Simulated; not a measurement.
Input of a run:

The input input.yaml:

```yaml
crystal:
  lattice:
    - [1.593572, -2.3604228448, 0.0]
    - [1.593572, 2.3604228448, 0.0]
    - [0.0, 0.0, 4.2507215034]
  atoms:
    - { symbol: Mo, position: [0.0, 0.0, 0.0] }
    - { symbol: Ti, position: [0.5, 0.5, 0.5] }
hamiltonian:
  xc: r2scan
  pseudopotentials: { kind: paw_fr }
magnetization:
  noncollinear: true
  spin_orbit: true
kpoints:
  mp_grid: { grid: [10, 10, 6] }
  band_path:
    path:
      - [[0.0, 0.0, 0.0], [0.3639472297, 0.3639472297, 0.0], [0.0, 0.5, 0.0], [0.0, 0.5, 0.5], [0.3639472297, 0.3639472297, 0.5], [0.0, 0.0, 0.5], [0.0, 0.0, 0.0], [-0.5, 0.5, 0.0], [-0.3639472297, 0.6360527703, 0.0], [-0.3639472297, 0.6360527703, 0.5], [-0.5, 0.5, 0.5], [-0.5, 0.5, 0.0]]
      - [[0.0, 0.0, 0.5], [-0.5, 0.5, 0.5]]
    npoints: 14
scf:
  occupations: { method: fermi_dirac, width: 0.05 }
  n_extra_bands: 6
output:
  forces: true
  stress: true
  eigenvalues: true
  fatbands: false
  write_density: true
  write_potential: true
  elf: true
  volumetric_format: npy
```

Potentials or basis: built-in PAW.

Run with:

```sh
$ dft run input.yaml --threads 2 --pin off --max-ram 5632MiB --backend cpu --events-out ev --progress --plain --runs-dir out
```

Q: What does it give for the band gap on the k mesh?

A: None (metal or under the smearing width).

Q: Predict the pressure.

A: -1.9 GPa.

Levels at the corners of the path, in eV from the Fermi level:
```tsv
point	band 23	band 24	band 25	band 26	band 27	band 28	band 29	band 30
Γ	-0.48	-0.48	0.05	0.05	1.24	1.24	2.57	2.57
X	-1.89	-1.89	-0.68	-0.68	2.16	2.16	2.92	2.92
S	-1.49	-1.49	-0.26	-0.26	0.14	0.14	1.82	1.82
R	-1.20	-1.20	1.43	1.43	2.00	2.00	2.87	2.87
A	-1.56	-1.56	-1.12	-1.12	-0.66	-0.66	3.24	3.24
Z	-0.41	-0.41	0.48	0.48	0.96	0.96	1.39	1.39
Γ	-0.48	-0.48	0.05	0.05	1.24	1.24	2.57	2.57
Y	-1.95	-1.95	0.85	0.85	3.48	3.48	3.89	3.89
X1	-1.89	-1.89	-0.68	-0.68	2.16	2.16	2.92	2.92
A1	-1.56	-1.56	-1.12	-1.12	-0.66	-0.66	3.24	3.24
T	-1.21	-1.21	0.01	0.01	1.18	1.18	1.35	1.35
Y	-1.95	-1.95	0.85	0.85	3.48	3.48	3.89	3.89
Z	-0.41	-0.41	0.48	0.48	0.96	0.96	1.39	1.39
T	-1.21	-1.21	0.01	0.01	1.18	1.18	1.35	1.35
```

Caveat: the PAW data sets come from PBE, with cores solved anew for the run's functional, which leaves a small shift of forces and pressure.

The r2SCAN band structure with spin-orbit coupling behind this (2 atoms in its input) needed 47 s on 2 threads of Arm Neoverse V2, with a peak memory of 0.69 GiB. The host was shared, and the program was a development build.
